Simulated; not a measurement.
# Trial inputs on CaMn$_{2}$P$_{2}$

The reference input for the program (plane-wave DFT with PAW):

```yaml
crystal:
  lattice:
    - [3.7945547274, 0.0, 0.0]
    - [-1.8972773637, 3.28618079, 0.0]
    - [0.0, 0.0, 6.781744]
  atoms:
    - { symbol: Ca, position: [0.0, 0.0, 0.0] }
    - { symbol: Mn, position: [0.33333333, 0.66666667, 0.61665], spin: 4.0 }
    - { symbol: Mn, position: [0.66666667, 0.33333333, 0.38335], spin: 4.0 }
    - { symbol: P, position: [0.66666667, 0.33333333, 0.718005] }
    - { symbol: P, position: [0.33333333, 0.66666667, 0.281995] }
basis:
  ecutwfc: 420
kpoints:
  mp_grid: { grid: [6, 6, 2] }
hamiltonian:
  xc: pbe
scf:
  occupations: { method: gaussian, width: 0.1 }
  lower_state_search: "off"
output:
  forces: true
  stress: true
  eigenvalues: true
  populations: true
magnetization:
  spin_polarized: true
```

Command:

```bash
dft run input.yaml --threads 1 --pin off --max-ram 1331MiB --backend cpu --events-out ev --progress --plain --runs-dir out
```

The run converges in 12 SCF iterations on 14 irreducible k-points: pressure -0.25 GPa, largest force 0.066 eV/Å, no gap, cell moment 3.96 μB.

The inputs are trials, many of them unsound on purpose. Their numbers show the effect of the settings and aren't properties of the material. Each trial's input is given as a difference from the reference's; energies are extrapolated to zero smearing where there is one, and pressure is positive in compression.

Trial 1:

```diff
 crystal:
   atoms:
-    - { symbol: Mn, position: [0.33333333, 0.66666667, 0.61665], spin: 4.0 }
-    - { symbol: Mn, position: [0.66666667, 0.33333333, 0.38335], spin: 4.0 }
+    - { symbol: Mn, position: [0.3333333333, 0.6666666667, 0.61665], spin: 2.09 }
+    - { symbol: Mn, position: [0.6666666667, 0.3333333333, 0.38335], spin: 2.09 }
+  symmetry: { detect: true }
 basis:
-  ecutwfc: 420
+  ecutwfc: 290
 kpoints:
-  mp_grid: { grid: [6, 6, 2] }
+  mp_grid: { grid: [1, 1, 1] }
 hamiltonian:
-  xc: pbe
+  xc: rpbe
 scf:
+  max_iter: 30
+  convergence: { dr2_threshold: "1e-7 eV" }
```

The run converges in 20 SCF iterations on 1 irreducible k-point: pressure -3.73 GPa, largest force 4.804 eV/Å, gap on the sampled k-points 1.00 eV (the reference is a metal, so it comes from the sampling or the changed settings), cell moment 0.00 μB. It warns that the cutoff lies under the recommended one, 420 eV for these potentials; that the starting moments were lost; that the SCF threshold is loose for the stress. Forces of RPBE on these PAW sets can be off by 10 %.

Trial 2:

```diff
 crystal:
   atoms:
-    - { symbol: Mn, position: [0.33333333, 0.66666667, 0.61665], spin: 4.0 }
-    - { symbol: Mn, position: [0.66666667, 0.33333333, 0.38335], spin: 4.0 }
+    - { symbol: Mn, position: [0.3333333333, 0.6666666667, 0.61665] }
+    - { symbol: Mn, position: [0.6666666667, 0.3333333333, 0.38335] }
 scf:
-  lower_state_search: "off"
 output:
-  populations: true
-magnetization:
-  spin_polarized: true
```

The run converges in 8 SCF iterations on 14 irreducible k-points: energy 82.8 meV per atom above the reference, pressure -5.32 GPa, largest force 0.962 eV/Å, no gap.

Wall times with 5 atoms in the input: RPBE single point, 3.5 s; PBE single point (2 runs), 4.8 to 14 s each. They ran on one thread (processor not recorded). This isn't a like-for-like benchmark. The program was a development build.
